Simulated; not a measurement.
Crystal: TiSe2.

```
Se Ti
1.0
     3.55080    0.03775   -0.11417
    -1.74270    3.06100    0.08019
    -0.19386    0.04529    5.95205
Se Ti
2 1
Direct
  0.66667 0.33333 0.74480
  0.33333 0.66667 0.25520
  0.00000 0.00000 0.00000
```

The cell comes from a database or a generator and needn't be the stable form of this composition.

The cell isn't the ideal one: cell strained at random at fixed volume.

| Quantity | Value |
| --- | --- |
| Program | unnamed code |
| Task | relaxation of the atoms |
| Functional | LDA |
| Potentials or basis | all-electron LAPW, non-relativistic |
| Basis error allowed | 0.001 eV/atom |
| k mesh | 7 × 7 × 4 |
| Occupations | fermi-dirac, width 0.1 eV |
| Spin | collinear spin, ferromagnetic start |
| Starting moments | [0.0, 0.0, 1.0] μB |
| Fixed moment | 1 μB |

At the start: volume 21.67 Å³/atom.

Question: Where does the relaxation end?

Answer: Over 5 steps the energy falls by 19.9 meV/atom; space group P-1 (No. 2, to 0.05 Å).

Step by step:
```csv
step,energy change (eV),largest force (eV/Å)
1,0.0000,0.5910
2,-0.0587,0.0754
3,-0.0597,0.0168
4,-0.0597,0.0104
5,-0.0597,0.0001
```

Final structure:
```cif
data_structure
_symmetry_space_group_name_H-M 'P 1'
_symmetry_Int_Tables_number 1
_cell_length_a 3.5528
_cell_length_b 3.5232
_cell_length_c 5.9554
_cell_angle_alpha 87.395
_cell_angle_beta 93.702
_cell_angle_gamma 119.068
_cell_volume 65.01
loop_
_atom_site_label
_atom_site_type_symbol
_atom_site_fract_x
_atom_site_fract_y
_atom_site_fract_z
_atom_site_occupancy
Se1 Se 0.64125 0.34073 0.74525 1
Se2 Se 0.35875 0.65927 0.25475 1
Ti1 Ti 0.00000 0.00000 0.00000 1
```

Caveat: relativity is left out, which matters for the heavier elements; the total moment is fixed, so each spin has its own Fermi level.

Cost: the LDA relaxation behind this (3 atoms in its input) took 3.9 min (wall time) on 2 threads of Arm Neoverse V1, with a peak memory of 1 GiB. Command: `dft run input.yaml --threads 2 --pin off --max-ram 6144MiB --backend cpu --events-out ev --progress --plain --runs-dir out`. The host was shared with other jobs. The program was a development build.
